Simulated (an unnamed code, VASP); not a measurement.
## TePb: VASP beside the unnamed code

The input INCAR:

```
PREC     = Accurate       # precision mode
ENCUT    = 600            # plane-wave cutoff, eV
EDIFF    = 1E-6           # SCF threshold, eV
ISMEAR   = -1             # smearing method
SIGMA    = 0.05           # smearing width, eV
LREAL    = False          # projectors in reciprocal space
LASPH    = True           # aspherical terms in the spheres
NELM     = 100            # most SCF steps
ALGO     = Normal         # electronic algorithm
ISIF     = 3              # what is computed and relaxed
LWAVE    = False          # write WAVECAR
LCHARG   = False          # write CHGCAR
GGA      = RP             # functional
IVDW     = 12             # dispersion correction
IBRION   = 2              # ionic algorithm
NSW      = 80             # ionic steps
EDIFFG   = -0.005         # ionic threshold
```

Contents of KPOINTS:

```
Automatic mesh
0
Gamma
  7 7 7
```

Contents of POSCAR:

```
TePb
1.0
    0.0000000000      3.2310000000      3.2310000000
    3.2310000000      0.0000000000      3.2310000000
    3.2310000000      3.2310000000      0.0000000000
Pb Te
1 1
Direct
    0.0000000000      0.0000000000      0.0000000000
    0.5000000000      0.5000000000      0.5000000000
```

Contents of input.yaml:

```yaml
crystal:
  lattice:
    - [0.0, 3.231, 3.231]
    - [3.231, 0.0, 3.231]
    - [3.231, 3.231, 0.0]
  atoms:
    - { symbol: Pb, position: [0.0, 0.0, 0.0] }
    - { symbol: Te, position: [0.5, 0.5, 0.5] }
kpoints:
  mp_grid: { grid: [7, 7, 7] }
scf:
  occupations: { method: fermi_dirac, width: 0.05 }
hamiltonian:
  xc: rpbe
  dispersion: d3bj
  pseudopotentials: { kind: all_electron, lapw: { basis_error: 0.001 } }
output:
  forces: true
  stress: true
relax:
  f_tol: 0.005
  max_steps: 60
  cell: {}
```

Alike in both runs: task relaxation of cell and atoms; functional RPBE; dispersion D3(BJ); k mesh 7 × 7 × 7; occupations fermi-dirac, width 0.05 eV; no spin polarisation.

|  | VASP | unnamed code |
| --- | --- | --- |
| version | VASP 6.6.1 | unnamed code |
| potentials or method | VASP PAW PBE potentials, release 64 (Pb_d, Te) | all-electron LAPW, scalar-relativistic |
| plane-wave cutoff (eV) | 600 | see its input |

VASP gave:

- relaxed volume (Å³/atom): 26.96
- relaxed cell length with the largest relative difference (Å): 4.241
- energy change over the relaxation (meV/atom): -273

Which values does the unnamed code return?

Relaxed volume (Å³/atom): 26.98; relaxed cell length with the largest relative difference (Å): 4.241; energy change over the relaxation (meV/atom): -271.

The unnamed code ran all-electron here, so the differences hold the error of VASP's frozen core and of both bases.

Caveats: the volume moved by over 15 %; the volume moved by -20 % from the deposited cell, more than functionals usually miss; the PAW data sets were made with another functional, which shifts forces and pressure a little (VASP). Spin-orbit coupling is left out, which matters for the levels of Pb, Te.

Time and hardware:

- unnamed code: 16 s of wall time on 1 thread of an Intel Xeon 6975P-C (Granite Rapids), started by `dft run input.yaml --threads 1 --pin off --max-ram 3072MiB --backend cpu --events-out ev --progress --plain --runs-dir out`.

Each run was timed once on a shared host, so it is rough. The unnamed code's time covers its whole relaxation, of 6 steps. The unnamed code was a development build. These times show the scale of the cost.
